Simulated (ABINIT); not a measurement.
# Sn: equation of state with revPBE

Sn:

```
Sn
1.0
     0.00000    3.23334    3.23334
     3.23334    0.00000    3.23334
     3.23334    3.23334    0.00000
Sn
2
Direct
  0.75000 0.75000 0.75000
  0.50000 0.50000 0.50000
```

This isn't the form of Sn at room conditions, which is tetragonal (white tin).

* Program: ABINIT 10.8.3 (patched build)
* Task: equation of state
* Functional: revPBE
* Potentials or basis: JTH PAW PBE v2.0
* Cutoff: 408 eV
* k mesh: 7 × 7 × 7
* Occupations: fermi-dirac, width 0.05 eV
* Spin: no spin polarisation

```yaml
Equilibrium_volume: "37.74 Å³/atom (rough: see the caveat)"
Bulk_modulus: 35 GPa (rough)
```

Energy against volume, from the lowest point:
```
volume (Å³/atom)  energy (meV/atom)
          31.775             128.42
          32.451              94.56
          33.127              66.34
          33.803              43.24
          34.479              24.72
          35.155              10.45
          35.831               0.00
```

Run time: 100 s on 1 thread of Arm Neoverse V1, with other jobs on the host, peak memory 0.14 GiB.

Caveat: the cutoff is too short for stress, so the log's stress isn't used; pressures at fixed basis lie under the slope of the energies; the minimum lies near or beyond the end of the volumes run; the PAW data sets were made with another functional, which shifts forces and pressure a little.
